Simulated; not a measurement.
The system is Li.

```
Li
1.0
    -1.75465    1.75465    1.75465
     1.75465   -1.75465    1.75465
     1.75465    1.75465   -1.75465
Li
1
Cartesian
  0.0000 0.0000 0.0000
```

Base run:

```yaml
Program: an electronic-structure code
Functional: r2SCAN
Potentials_or_basis: all-electron LAPW, scalar-relativistic
Cutoff: 67 eV (chosen from the basis error)
Basis_error_allowed: 0.001 eV/atom
k_mesh: 11 × 11 × 11
Occupations: fermi-dirac, width 0.05 eV
Spin: no spin polarisation
```

Its results: pressure -0.3 GPa.

**Question.** After a change of settings the same cell gave: pressure -1.5 GPa. Which change was it?
A. functional from r2SCAN to LDA; occupations from fermi-dirac, width 0.05 eV to gaussian, width 0.02 eV
B. functional from r2SCAN to RPBE
C. functional from r2SCAN to revPBE

**Answer.** A.

Runs at the PBE level aren't shown here.

Cost: 5 timed runs behind this needed 0.57 to 1.4 s of wall time each (median 0.82 s), on one thread of various Arm Neoverse and Intel Xeon processors. The hosts were shared, and the program was a development build.
